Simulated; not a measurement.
How much do the gradients of SiS2 depend on the method?

Cell: a computed structure from the Materials Project (it need not be an observed phase).

Space group P2_1/c (No. 14); a = 6.4240, b = 7.9469, c = 5.8796 Å, β = 104.07°.

| site | Wyckoff | site symmetry | x | y | z |
| --- | --- | --- | --- | --- | --- |
| Si | 4e | 1 | 0.1166 | 0.3645 | 0.6126 |
| S5 | 4e | 1 | 0.2214 | 0.6032 | 0.5144 |
| S9 | 4e | 1 | 0.2423 | 0.1464 | 0.4842 |

One atom of each set is listed.

First run. Level of theory: DFT, PBE, plane waves and PAW, scalar-relativistic, 420 eV cutoff, Γ-centred 5×4×5 k-points, Fermi–Dirac smearing 0.02 eV.

```csv
site,V_zz (10²¹ V/m²),η
Si,0.70,0.64
S5,-12.97,0.66
S9,-13.77,0.76
```

Second run. The same atoms and settings, except that the gradients are read without the response of the frozen cores to their surroundings (frozen_core: stored), which the first run includes.

Problem. What does the second run give?

Solution. 

```tsv
site	V_zz	η	change of V_zz
Si	0.68	0.66	-0.02
S5	-12.73	0.67	+0.24
S9	-13.51	0.76	+0.26
```

The largest change of V_zz is on S9, from -13.77 to -13.51. In per cent, |V_zz| changes by -3 on Si, -2 on S (all sites that start above 0.5).

The largest force is 0.3 eV/Å, so the atoms aren't at the calculated equilibrium and relaxing them would move these values.

Two timed runs behind this (inputs of 12 atoms) took 19 s of wall time each, on one thread of Intel Xeon 6975P-C (Granite Rapids). Launch command: `dft run input.yaml --threads 1 --pin off --max-ram 2560MiB --backend cpu --events-out ev --progress --plain --runs-dir out`. The hosts were shared with other jobs. The program was a development build.
